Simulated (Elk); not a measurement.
## Ge: changing the volume of the cell

It takes space group Imma (No. 74, orthorhombic). Conventional cell: a = 4.992 Å, b = 5.302 Å, c = 2.874 Å, α = 90.00°, β = 90.00°, γ = 90.00°. Ge (site symmetry mm2) is surrounded by 6 Ge at 2.68 to 2.87 Å.

This isn't the form of Ge at room conditions, which is diamond.

Kept alike: task band structure; functional PBEsol; k mesh 11 × 11 × 11; occupations fermi-dirac, width 0.05 eV; no spin polarisation. Program: Elk, all-electron APW+lo. The mesh is that of the run's cell of 2 atoms. No spin-orbit coupling.

| volume of cell, f (times the cell shown) | free energy over the lowest row (meV/atom) |
| --- | --- |
| 0.85 | 82.37 |
| 0.9 | 23.12 |
| 0.95 | 0.00 |
| 1 | 3.92 |
| 1.05 | 28.00 |
| 1.1 | 67.10 |

The cell shown is the unstrained one; x, y and z are its Cartesian axes; atoms keep their fractions. For a metal such a mesh leaves the last digits unconverged.

**Question.** What does the volume of the cell change here?

**Answer.** The free energy is lowest at 0.95, and 82.37 meV an atom higher at 0.85.

Run times: 6 timed runs behind this (PBEsol band structure; inputs of 2 atoms) took 94 s to 1.8 min of wall time each (median 99 s), on 2 threads of Arm Neoverse V2. Launch command: `OMP_NUM_THREADS=2 elk`. The hosts were shared with other jobs, which can slow a run.
